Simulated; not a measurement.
# Structures of BeTe: which is lowest?

Plane-wave DFT with scalar-relativistic PAW potentials, cutoff 420 eV, Γ-centred meshes chosen by cell and gap, Gaussian smearing with energies taken to zero width. Every cell was relaxed (cell and atoms) in a run of its own, within the symmetry of its start. Functional: PBEsol.

Relaxed structures (starts from databases or built by putting these elements on another compound's sites):
A. F-43m, 2 atoms in the computed cell, a = 5.606 Å; sites (symmetry × multiplicity) Be -43m × 4, Te -43m × 4; start: database
B. P6_3mc, 4 atoms in the computed cell, a = 3.947 Å, c = 6.520 Å; sites (symmetry × multiplicity) Be 3m. × 2, Te 3m. × 2; start: database
C. P6_3/mmc, 4 atoms in the computed cell, a = 3.802 Å, c = 5.978 Å; sites (symmetry × multiplicity) Be -3m. × 2, Te -6m2 × 2; start: built

Problem. Rank them by energy. Could pressure change the order?

Solution.
```tsv
structure	group	E − E(lowest) (meV/atom)	V (Å³/atom)	gap on mesh (eV)
A	F-43m	0.0	22.02	1.84
B	P6_3mc	3.8	22.00	2.11
C	P6_3/mmc	428	18.71	0.00
```

A is lowest, 4 meV/atom under B. C is denser by 3.32 Å³/atom, so pressure favours it: ΔE/ΔV, with ΔE in eV and 1 eV/Å³ = 160.2 GPa, gives about 21 GPa for equal enthalpy if both cells were rigid; at such pressures compression changes ΔV much, so this is a scale only. Other structures may lie lower than all of these, and vibrations aren't counted.

Spin-orbit coupling is left out, which matters for the bands of heavy elements.

Cost: 3 timed runs behind this (PBEsol cell relaxation; inputs of 2 to 4 atoms) took 8.8 to 44 s of wall time each, on one thread of various Arm Neoverse and Intel Xeon processors. Launch command: `dft run input.yaml --threads 1 --pin off --max-ram 2560MiB --backend cpu --events-out ev --progress --plain --runs-dir out`. The hosts were shared, and the program was a development build.
